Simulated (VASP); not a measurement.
Crystal: Na3Bi.

```
CELL_PARAMETERS angstrom
5.44800 0.00000 0.00000
-2.72400 4.71811 0.00000
0.00000 0.00000 9.65500
ATOMIC_POSITIONS crystal
Bi 0.66667 0.33333 0.75000
Bi 0.33333 0.66667 0.25000
Na 0.66667 0.33333 0.41700
Na 0.33333 0.66667 0.91700
Na 0.66667 0.33333 0.08300
Na 0.33333 0.66667 0.58300
Na 0.00000 0.00000 0.75000
Na 0.00000 0.00000 0.25000
```

- Program: VASP 6.6.1
- Task: relaxation of cell and atoms
- Functional: BLYP
- Potentials or basis: VASP PAW PBE potentials, release 64 (Bi_d, Na_pv)
- Cutoff: 600 eV
- k mesh: 5 × 5 × 3
- Occupations: fermi-dirac, width 0.05 eV
- Spin: no spin polarisation

At the start: pressure 0.8 GPa; volume 31.02 Å³/atom.

**Question.** How do energy, volume and symmetry change on relaxing?

**Answer.** Over 11 steps the energy falls by 3.9 meV/atom and the volume is 32.45 Å³/atom (+4.6 %); space group P6_3/mmc (No. 194, to 0.05 Å).

The path:
| step | energy change (eV) | largest force (eV/Å) | pressure (GPa) | volume (Å³) |
| --- | --- | --- | --- | --- |
| 1 | 0.0000 | 0.0083 | 0.83 | 248.17 |
| 2 | -0.0229 | 0.0126 | 0.40 | 253.96 |
| 3 | -0.0298 | 0.0149 | 0.14 | 257.75 |
| 4 | -0.0263 | 0.0190 | -0.33 | 265.44 |
| 5 | -0.0311 | 0.0165 | 0.01 | 260.08 |
| 6 | -0.0312 | 0.0161 | -0.03 | 260.32 |
| 7 | -0.0313 | 0.0131 | 0.01 | 260.03 |
| 8 | -0.0313 | 0.0117 | 0.02 | 259.86 |
| 9 | -0.0313 | 0.0081 | 0.05 | 259.52 |
| 10 | -0.0313 | 0.0116 | 0.02 | 259.76 |
| 11 | -0.0313 | 0.0096 | 0.03 | 259.64 |

Final structure:
```xyz
8
Lattice="5.5234 0.0000 0.0000 -2.7617 4.7834 0.0000 0.0000 0.0000 9.8270" Properties=species:S:1:pos:R:3 pbc="T T T"
Bi    2.7617    1.5945    7.3702
Bi    0.0000    3.1890    2.4567
Na    2.7617    1.5945    4.1009
Na    0.0000    3.1890    9.0144
Na    2.7617    1.5945    0.8126
Na    0.0000    3.1890    5.7261
Na    0.0000    0.0000    7.3702
Na    0.0000    0.0000    2.4567
```

Caveat: the PAW data sets were made with another functional, which shifts forces and pressure a little.

The BLYP cell relaxation behind this (8 atoms in its input) took 18 min of wall time on one MPI rank of Intel Xeon Platinum 8259CL (Skylake/Cascade Lake). Launch command: `mpirun -np 1 vasp_std > vasp.out`. The host was shared, so the time is rough.
